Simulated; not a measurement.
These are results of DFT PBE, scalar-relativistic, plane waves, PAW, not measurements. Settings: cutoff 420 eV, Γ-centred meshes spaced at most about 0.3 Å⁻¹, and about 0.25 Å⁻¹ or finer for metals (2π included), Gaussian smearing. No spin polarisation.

Temperature and zero-point effects are left out.

Question: Order these relaxed structures of Hf5Ge3 by energy, lowest first, with the energy over the lowest of them.
A.

```xyz
16
Lattice="7.9988 0.0000 0.0000 -3.9994 6.9271 0.0000 0.0000 0.0000 5.5598" Properties=species:S:1:pos:R:3 pbc="T T T"
Hf    0.0000    4.6181    0.0000
Hf    3.9994    2.3090    2.7799
Hf    3.9994    2.3090    0.0000
Hf    0.0000    4.6181    2.7799
Hf    2.0132    0.0000    1.3900
Hf    1.0066    1.7435    4.1699
Hf   -2.9928    5.1837    4.1699
Hf   -1.0066    1.7435    1.3900
Hf    2.9928    5.1837    1.3900
Hf    5.9856    0.0000    4.1699
Ge    4.8814    0.0000    1.3900
Ge    2.4407    4.2274    4.1699
Ge   -1.5587    2.6997    4.1699
Ge   -2.4407    4.2274    1.3900
Ge    1.5587    2.6997    1.3900
Ge    3.1174    0.0000    4.1699
```

B.

```xyz
16
Lattice="-5.3072 5.3072 2.7185 5.3072 -5.3072 2.7185 5.3072 5.3072 -2.7185" Properties=species:S:1:pos:R:3 pbc="T T T"
Hf    2.3045    0.8350    0.0000
Hf    0.8350    2.3045    2.7185
Hf    4.4721    3.0026    0.0000
Hf    3.0026    4.4721    2.7185
Hf    3.0026    6.1422    0.0000
Hf    4.4721   -3.0026    2.7185
Hf    0.0000    5.3072    1.3592
Hf    5.3072    0.0000    1.3592
Hf    0.8350    8.3098    0.0000
Hf    2.3045   -0.8350    2.7185
Ge    0.0000    0.0000    1.3592
Ge    0.0000    0.0000    4.0777
Ge   -1.7263    3.5809    2.7185
Ge    7.0334    1.7263    0.0000
Ge    1.7263    3.5809    0.0000
Ge    3.5809    1.7263    2.7185
```

Answer: A (0 meV/atom), B (47 meV/atom). Forms: A P6_3/mcm; B I4/mcm. Counting Ge atoms around Hf (those within 1.25 times the shortest such distance or 1.15 times the sum of covalent radii, 1.27 where that leaves under three; a plus sign parts nearer from farther groups; a slash parts the counts of unlike sites): A has Hf 5/6; B has Hf 4/4+2. Origin: A, reached from a Materials Project cell, among other starts; B, invented.

Spin–orbit coupling, which can matter for Hf, is left out. Cells relaxed within their symmetry can be saddle points. Some candidate types were left out of the draw beforehand, so a known form may be missing.
